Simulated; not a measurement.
**NaF (Villiaumite): the effect of functional**

The system is NaF (Villiaumite).

```xyz
2
Lattice="0.0000 2.3354 2.3354 2.3354 0.0000 2.3354 2.3354 2.3354 0.0000" Properties=species:S:1:pos:R:3 pbc="T T T"
Na    0.0000    0.0000    0.0000
F     2.3354    2.3354    2.3354
```

The cell isn't the ideal one: volume scaled by 1.02.

Alike in all runs:

| Property | Result |
| --- | --- |
| Program | unnamed code |
| Task | single point |
| Potentials or basis | all-electron LAPW, scalar-relativistic |
| Basis error allowed | 0.001 eV/atom |
| k mesh | 10 × 10 × 10 |
| Occupations | fermi-dirac, width 0.05 eV |
| Spin | no spin polarisation |

```tsv
functional	cutoff	gap on the mesh (eV)	pressure (GPa)
LDA	258 eV (chosen from the basis error)	5.84	-5.2
PBEsol	259 eV (chosen from the basis error)	?	?
r2SCAN	258 eV (chosen from the basis error)	7.00	-2.4
```

Problem. What does the run with functional PBEsol give?

Solution. gap on the mesh 6.05 eV; pressure -1.2 GPa.

A k mesh can miss the band edges.

Runs at the PBE level aren't shown here.

Wall-clock times with 2 atoms in the input: PBEsol single point, 4.4 s; LDA single point, 5.6 s; r2SCAN single point, 5.7 s. They ran on one thread of Intel Xeon Platinum 8259CL (Skylake/Cascade Lake). The times give a sense of scale, and aren't a controlled comparison. The hosts were shared, and the program was a development build.
